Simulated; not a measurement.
## Sb$_{2}$Au: vacancy hop by nudged elastic band

The input file (plane waves):

```yaml
crystal:
  lattice:
    - [0.0, 6.595572, 6.595572]
    - [6.595572, 0.0, 6.595572]
    - [6.595572, 6.595572, 0.0]
  atoms:
    - { symbol: Au, position: [-0.0028821, 0.00122371, -0.00084792] }
    - { symbol: Sb, position: [0.11962683, 0.12900609, 0.12814914] }
    - { symbol: Sb, position: [0.37616153, 0.37706632, 0.37580467] }
    - { symbol: Au, position: [-0.00318623, 0.00287949, 0.50383065] }
    - { symbol: Sb, position: [0.12856239, 0.11785738, 0.62960894] }
    - { symbol: Sb, position: [0.37849659, 0.37101048, 0.87747535] }
    - { symbol: Au, position: [0.00410721, 0.50159184, -0.00252337] }
    - { symbol: Sb, position: [0.12441971, 0.62694498, 0.12622692] }
    - { symbol: Sb, position: [0.37132915, 0.87309238, 0.37947463] }
    - { symbol: Au, position: [-0.00074733, 0.50070831, 0.50203169] }
    - { symbol: Sb, position: [0.12404807, 0.62373039, 0.63028159] }
    - { symbol: Sb, position: [0.37207913, 0.87499228, 0.87211046] }
    - { symbol: Au, position: [0.50137036, 0.00148857, -0.00373495] }
    - { symbol: Sb, position: [0.62531891, 0.11973662, 0.1288326] }
    - { symbol: Sb, position: [0.87229382, 0.37824543, 0.37720742] }
    - { symbol: Au, position: [0.49976783, 0.00058591, 0.50056328] }
    - { symbol: Sb, position: [0.62425827, 0.12672219, 0.62462014] }
    - { symbol: Sb, position: [0.87526981, 0.37550111, 0.86960439] }
    - { symbol: Au, position: [0.49777901, 0.50356099, 0.00166135] }
    - { symbol: Sb, position: [0.87144805, 0.87257999, 0.37453373] }
    - { symbol: Au, position: [0.50170547, 0.49789029, 0.49724692] }
    - { symbol: Sb, position: [0.62334981, 0.62593566, 0.62409701] }
    - { symbol: Sb, position: [0.87823962, 0.8734012, 0.87398025] }
kpoints:
  mp_grid: { grid: [2, 2, 2] }
magnetization:
  spin_polarized: false
scf:
  occupations: { method: cold, width: 0.15 }
hamiltonian:
  pseudopotentials: { kind: paw }
  xc: pbe
basis:
  ecutwfc: 420
neb:
  images: 3
  relax_end_points: true
  climbing: true
  f_tol: 0.1
  max_iterations: 40
  order_check: false
  final_atoms:
    - { symbol: Au, position: [-0.0028821, 0.00122371, -0.00084792] }
    - { symbol: Sb, position: [0.11962683, 0.12900609, 0.12814914] }
    - { symbol: Sb, position: [0.6298121, 0.62444047, 0.12011742] }
    - { symbol: Au, position: [-0.00318623, 0.00287949, 0.50383065] }
    - { symbol: Sb, position: [0.12856239, 0.11785738, 0.62960894] }
    - { symbol: Sb, position: [0.37849659, 0.37101048, 0.87747535] }
    - { symbol: Au, position: [0.00410721, 0.50159184, -0.00252337] }
    - { symbol: Sb, position: [0.12441971, 0.62694498, 0.12622692] }
    - { symbol: Sb, position: [0.37132915, 0.87309238, 0.37947463] }
    - { symbol: Au, position: [-0.00074733, 0.50070831, 0.50203169] }
    - { symbol: Sb, position: [0.12404807, 0.62373039, 0.63028159] }
    - { symbol: Sb, position: [0.37207913, 0.87499228, 0.87211046] }
    - { symbol: Au, position: [0.50137036, 0.00148857, -0.00373495] }
    - { symbol: Sb, position: [0.62531891, 0.11973662, 0.1288326] }
    - { symbol: Sb, position: [0.87229382, 0.37824543, 0.37720742] }
    - { symbol: Au, position: [0.49976783, 0.00058591, 0.50056328] }
    - { symbol: Sb, position: [0.62425827, 0.12672219, 0.62462014] }
    - { symbol: Sb, position: [0.87526981, 0.37550111, 0.86960439] }
    - { symbol: Au, position: [0.49777901, 0.50356099, 0.00166135] }
    - { symbol: Sb, position: [0.87144805, 0.87257999, 0.37453373] }
    - { symbol: Au, position: [0.50170547, 0.49789029, 0.49724692] }
    - { symbol: Sb, position: [0.62334981, 0.62593566, 0.62409701] }
    - { symbol: Sb, position: [0.87823962, 0.8734012, 0.87398025] }
```

The command:

```bash
dft run input.yaml --threads 4 --pin off --max-ram 8192MiB --backend cpu --events-out ev --progress --plain --runs-dir out
```

Origin of the cell: a database entry, scaled a little.

The cell is 2×2×2 cells of Sb2Au with one Sb taken out; atom 3 (Sb) hops into the empty site, 3.31 Å away before the end points are relaxed. All atoms were shaken by about 0.02 Å first.

Output (shortened):

```
Warning: neb: disabling space-group detection — the band's intermediate images generally break the endpoint symmetry, so no spatial operation reduces the k-mesh or symmetrises the density, ex […]
Pseudopotentials: kind: paw
Pseudopotential: Au, paw, valence charge 19, recommended cutoff 420 eV (normal), Au.paw
Pseudopotential: Sb, paw, valence charge 15, recommended cutoff 420 eV (normal), Sb.paw
Functional definition: PBE
  exchange = pbe_x(kappa = kappa, mu = beta*pi^2/3)
  correlation = pbe_c(beta = beta)
parallel-image band execution: 3 concurrent image workers
NEB image 0
Crystal: 23 atoms, lattice volume = 573.835 Å³
Basis set: ecut = 420 eV, 11191 PW (Γ), exchange–correlation on 128×128×128 points (8 copies of the dense FFT grid, shifted against one another)
Bands: 227, of which v1, the nominal top of the filled ones, is band 189 counted from 1 (188 counted from 0)
[… 6 lines left out …]
Initial density: superposition of atomic densities (neutral atoms: chi_scale 0, normalization atom), corrected by the library's trained network
Functional: x = pbe(κ = 0.804, μ = 0.219515), c = pbe(β = 0.066725)
SCF iter   1: F=—  HF=-202458.986397 eV  Δρ=3.04e-3  dr2=1.11e-1  defer=26
SCF iter   2: F=—  HF=-202458.978279 eV  S|Δr|=    0.00e0  Δρ=1.61e-3  dr2=1.88e-2  defer=35
SCF iter   3: F=—  HF=-202458.975804 eV  S|Δr|=    0.00e0  Δρ=8.67e-4  dr2=8.59e-3  defer=35
[… 3 lines left out …]
SCF iter   7: F=—  HF=-202458.974370 eV  S|Δr|=    0.00e0  Δρ=1.61e-5  dr2=4.56e-6  defer=35
SCF iter   8: F=—  HF=-202458.974369 eV  S|Δr|=    0.00e0  Δρ=4.45e-6  dr2=1.95e-7  defer=35
SCF iter   9: F=-202458.974369 eV  HF=-202458.974369 eV  S|Δr|=    0.00e0  Δρ=1.84e-6  dr2=3.52e-8
NEB iter   1: max|band force component| = 5.989e0 eV/Å  barrier→ = 4.0961 eV  barrier← = 4.0965 eV  Δτ_max = 0.2000 Å  (48 SCF iters)
NEB iter   2: max|band force component| = 2.002e0 eV/Å  barrier→ = 2.0732 eV  barrier← = 2.0736 eV  Δτ_max = 0.1221 Å  (28 SCF iters)
NEB iter   3: max|band force component| = 8.982e-1 eV/Å  barrier→ = 1.3370 eV  barrier← = 1.3375 eV  Δτ_max = 0.0980 Å  (27 SCF iters)
NEB iter   4: max|band force component| = 4.059e-1 eV/Å  barrier→ = 1.1177 eV  barrier← = 1.1181 eV  CI = image 2  Δτ_max = 0.1037 Å  (26 SCF iters)
NEB iter   5: max|band force component| = 1.537e-1 eV/Å  barrier→ = 1.0500 eV  barrier← = 1.0504 eV  CI = image 2  Δτ_max = 0.0581 Å  (26 SCF iters)
NEB iter   6: max|band force component| = 8.816e-2 eV/Å  barrier→ = 1.0411 eV  barrier← = 1.0415 eV  CI = image 2  Δτ_max = 0.0555 Å  (23 SCF iters)
NEB iter   7: max|band force component| = 1.009e-1 eV/Å  barrier→ = 1.0361 eV  barrier← = 1.0366 eV  CI = image 2  Δτ_max = 0.0279 Å  (7 SCF iters)
NEB iter   8: max|band force component| = 9.585e-2 eV/Å  barrier→ = 1.0338 eV  barrier← = 1.0342 eV  CI = image 2  Δτ_max = 0.0555 Å  (22 SCF iters)
NEB iter   9: max|band force component| = 8.037e-2 eV/Å  barrier→ = 1.0288 eV  barrier← = 1.0293 eV  CI = image 2  Δτ_max = 0.1105 Å  (7 SCF iters)
NEB iter  10: max|band force component| = 1.579e-1 eV/Å  barrier→ = 1.0184 eV  barrier← = 1.0188 eV  CI = image 2  Δτ_max = 0.1962 Å  (9 SCF iters)
NEB iter  11: max|band force component| = 1.050e-1 eV/Å  barrier→ = 0.9827 eV  barrier← = 0.9831 eV  CI = image 2  Δτ_max = 0.1975 Å  (26 SCF iters)
NEB iter  12: max|band force component| = 2.096e-1 eV/Å  barrier→ = 0.9321 eV  barrier← = 0.9325 eV  CI = image 2  Δτ_max = 0.0991 Å  (25 SCF iters)
NEB iter  13: max|band force component| = 1.251e-1 eV/Å  barrier→ = 0.9185 eV  barrier← = 0.9190 eV  CI = image 2  Δτ_max = 0.0236 Å  (24 SCF iters)
NEB iter  14: max|band force component| = 7.057e-2 eV/Å  barrier→ = 0.9076 eV  barrier← = 0.9081 eV  CI = image 2  Δτ_max = 0.0715 Å  (21 SCF iters)
NEB iter  15: max|band force component| = 9.355e-2 eV/Å  barrier→ = 0.9002 eV  barrier← = 0.9007 eV  CI = image 2  Δτ_max = 0.0162 Å  (8 SCF iters)
NEB iter  16: max|band force component| = 5.644e-2 eV/Å  barrier→ = 0.8968 eV  barrier← = 0.8972 eV  CI = image 2  Δτ_max = 0.0000 Å  (7 SCF iters)
--- NEB band (5 images, 16 band iterations, 334 SCF iterations, 72 more in tests of the images' electronic states and relaxations of end points) ---
  forward barrier  = 0.896810 eV
  backward barrier = 0.897245 eV
  lagrangian_above_aufbau_ev (what the smearing adds, to first order; not taken off the barriers): saddle image +0.001445 eV, end points -0.013615 and -0.012517 eV
  climbing image's point = of an order that was not read
  energies are F+E_penalty+E_count in eV, relative to image 0
  image     s (Å)  Δ vs image 0  max|band force component| (eV/Å)
      0    0.0000      0.000000                                 —
      1    1.0277      0.556505                          5.574e-2
  *   2    2.0703      0.896810                          2.907e-2
      3    3.1164      0.554737                          5.644e-2
      4    4.1458     -0.000435                                 —
```

The converged band:

```json
{"image": "0", "path over all atoms (Å)": "0.00", "ΔF (eV)": "0.000", "Sb x": "4.95", "y": "4.95", "z (Å)": "5.05"}
{"image": "1", "path over all atoms (Å)": "1.03", "ΔF (eV)": "0.557", "Sb x": "4.65", "y": "5.25", "z (Å)": "5.77"}
{"image": "2", "path over all atoms (Å)": "2.07", "ΔF (eV)": "0.897", "Sb x": "4.26", "y": "5.64", "z (Å)": "6.59"}
{"image": "3", "path over all atoms (Å)": "3.12", "ΔF (eV)": "0.555", "Sb x": "4.65", "y": "5.24", "z (Å)": "7.42"}
{"image": "4", "path over all atoms (Å)": "4.15", "ΔF (eV)": "0.000", "Sb x": "4.95", "y": "4.95", "z (Å)": "8.14"}
```

Highest image (2), forces in eV/Å:

```xyz
23
Lattice="0.000 6.596 6.596 6.596 0.000 6.596 6.596 6.596 0.000" Properties=species:S:1:pos:R:3:forces:R:3 pbc="T T T" image=2
Au   -0.121   -0.005   -0.003    0.021   -0.009    0.000
Sb    1.671    1.631    1.607   -0.003    0.003    0.007
Sb    4.255    5.642    6.592   -0.009    0.010   -0.001
Au    3.307    3.423   -0.003    0.009   -0.021    0.000
Sb    4.968    4.929    1.827    0.005   -0.004    0.005
Sb    8.315    8.178    4.882   -0.002    0.002    0.002
Au    3.415   -0.114    3.127   -0.004    0.004   -0.017
Sb    4.955    1.708    4.875    0.001    0.001   -0.016
Sb    8.189    4.942    8.309   -0.002   -0.001    0.017
Au    6.594    3.303    3.375    0.003   -0.003    0.007
Sb    8.189    4.942    4.876   -0.002   -0.001   -0.017
Sb   11.550    8.304    8.310    0.001    0.001    0.016
Au   -0.001    3.303    3.215    0.003   -0.003   -0.007
Sb    1.667    4.847    4.983    0.002    0.004   -0.009
Sb    5.050    8.230    8.202   -0.003   -0.002    0.009
Au    3.415    6.482    3.463   -0.004    0.004    0.018
Sb    5.050    8.230    4.983   -0.004   -0.003   -0.009
Sb    8.263   11.443    8.202    0.002    0.003    0.009
Au    3.388    3.120    6.593   -0.029   -0.012    0.000
Sb    8.266    8.226   11.577   -0.003    0.002   -0.007
Au    6.777    6.509    6.593    0.012    0.029    0.000
Sb    8.315    8.178    8.303   -0.002    0.002   -0.002
Sb   11.564   11.525   11.358    0.006   -0.004   -0.005
```

Barrier of this path: 0.90 eV forwards, 0.90 eV backwards, after 16 band iterations.

Caveats: no moments, though an odd count or open d shells may carry them; no spin-orbit coupling, though heavy elements are present; the k mesh is coarse if the cell is a metal; a small cell with a neutral vacancy and no spin, whose shape can make like sites unlike; the cell is held at a rescaled volume, and strain moves barriers; the hop was drawn among near neighbours and need not be the easiest path; few images and a loose tolerance, and neither the top nor the ends were tested for their order.

The run took 18 min on 4 threads of Arm Neoverse V2, on a shared host, peak memory 4.5 GiB, from the program's own first density.
